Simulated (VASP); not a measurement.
# AlAs: RPA energy, by functional

AlAs, F-43m (no. 216), 2 atoms in the cell.

| Functional | RPA correlation energy, extrapolated (eV) | Correlation energy at the largest cutoff (eV) | Total energy with exact exchange and no correlation (eV) | Total energy in the RPA (eV) | Time (s) |
|---|---|---|---|---|---|
| PBE | -11.401 | -10.868 | -15.917 | -27.318 | 15 |
| PBEsol | -11.445 | -10.916 | -15.896 | -27.341 | 14 |

Limits: The cell's absolute correlation energy isn't converged; only differences at like settings carry meaning.

## Input of the first row

INCAR.step1:
```
ALGO = Normal
EDIFF = 1E-8
ENCUT = 250
GGA = PE
ISMEAR = 0
LASPH = True
LCHARG = False
LREAL = False
LWAVE = True
PREC = Accurate
SIGMA = 0.05
```

INCAR.step2:
```
AEXX = 1.0
AGGAC = 0.0
ALDAC = 0.0
ALGO = Eigenval
EDIFF = 1E-8
ENCUT = 250
GGA = PE
HFRCUT = -1
ISMEAR = 0
LASPH = True
LCHARG = False
LHFCALC = True
LREAL = False
LWAVE = False
NELM = 1
PREC = Accurate
PRECFOCK = Fast
SIGMA = 0.05
```

INCAR.step3:
```
ALGO = Exact
EDIFF = 1E-8
ENCUT = 250
GGA = PE
ISMEAR = 0
LASPH = True
LCHARG = False
LOPTICS = True
LREAL = False
LWAVE = True
NBANDS = 419
NELM = 1
PREC = Accurate
SIGMA = 0.05
```

INCAR.step4:
```
ALGO = ACFDT
EDIFF = 1E-8
ENCUT = 250
GGA = PE
ISMEAR = 0
LASPH = True
LCHARG = False
LREAL = False
LWAVE = False
NBANDS = 420
NOMEGA = 12
PREC = Accurate
PRECFOCK = Fast
SIGMA = 0.05
```

KPOINTS:
```
k-points
0
Gamma
  3 3 3
```

POSCAR:
```
AlAs
1.0
    0.0000000000      2.8304000000      2.8304000000
    2.8304000000      0.0000000000      2.8304000000
    2.8304000000      2.8304000000      0.0000000000
As Al
1 1
Direct
    0.7500000000      0.7500000000      0.7500000000
    0.0000000000      0.0000000000      0.0000000000
```

Commands (each step's output is kept before the next begins):
```
cat potpaw_PBE.64/As_GW/POTCAR potpaw_PBE.64/Al_GW/POTCAR > POTCAR
cp INCAR.step1 INCAR
mpirun -np 4 vasp_std > vasp.out
cp INCAR.step2 INCAR
mpirun -np 4 vasp_std > vasp.out
cp INCAR.step3 INCAR
mpirun -np 4 vasp_std > vasp.out
cp INCAR.step4 INCAR
mpirun -np 4 vasp_std > vasp.out
```

Changes of the last row against the first:
```
(steps 1 and 3 and 4)
- GGA = PE
+ GGA = PS
```

VASP 6.6.1 took 15 s on 4 cores (AMD EPYC 9R45 (Zen 5)), a shared host.
